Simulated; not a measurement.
YbAg, one cell by several methods

```yaml
crystal:
  lattice:
    - [3.64380, 0.00000, 0.00000]
    - [0.00000, 3.64380, 0.00000]
    - [0.00000, 0.00000, 3.64380]
  atoms:
    - { symbol: Yb, position: [0.50000, 0.50000, 0.50000] }
    - { symbol: Ag, position: [0.00000, 0.00000, 0.00000] }
```

Atoms are numbered in the order listed.

The cell is the one relaxed in the Materials Project (mp-2266), not relaxed further here; entries there can be hypothetical.

Where the f shell is localised, expect the real compound to differ from this run without U.

Spin–orbit coupling is left out, though it moves levels of the heavy atoms by tenths of an eV or more.

Methods: DFT, LDA, PAW with the program's default frozen-core files, scalar-relativistic; DFT, LDA, all-electron PAW with datasets made for the crystal, scalar-relativistic; DFT, LDA, all-electron LAPW, scalar-relativistic.

For PAW: a Γ-centred 10×10×10 k mesh, Fermi–Dirac smearing of 0.05 eV, cutoff 420 eV, no spin polarisation; the PAW files were made with PBE, and the program remakes their frozen cores for this functional. The crystal-made all-electron datasets (AE datasets) take a cutoff of 280 eV at this cell. LAPW targets a basis error of 1 meV/atom. The runs share mesh, smearing and spin set-up. Plane-wave (PAW) pressures include the program's estimate of the Pulay term.

Stress and pressure are positive in compression.

Levels count from the Fermi level.

```csv
quantity,PAW,AE datasets,LAPW
pressure (GPa),-5.55,-5.55,-5.55
highest filled level at X (eV),-0.282,-0.283,-0.283
lowest empty level at X (eV),1.497,1.499,1.499
highest filled level at Γ (eV),-0.317,-0.318,-0.318
lowest empty level at Γ (eV),1.751,1.755,1.755
```

PAW's pressure differs from the LAPW value by about 0.01 GPa or less.

Time and hardware: 3 timed runs behind this (inputs of 2 atoms) took 17 to 44 s of wall time each, on one thread of Arm Neoverse V1. Launch command: `dft run input.yaml --threads 1 --pin off --max-ram 3072MiB --backend cpu --events-out ev --progress --plain --runs-dir out`. The hosts were shared with other jobs. The program was a development build.
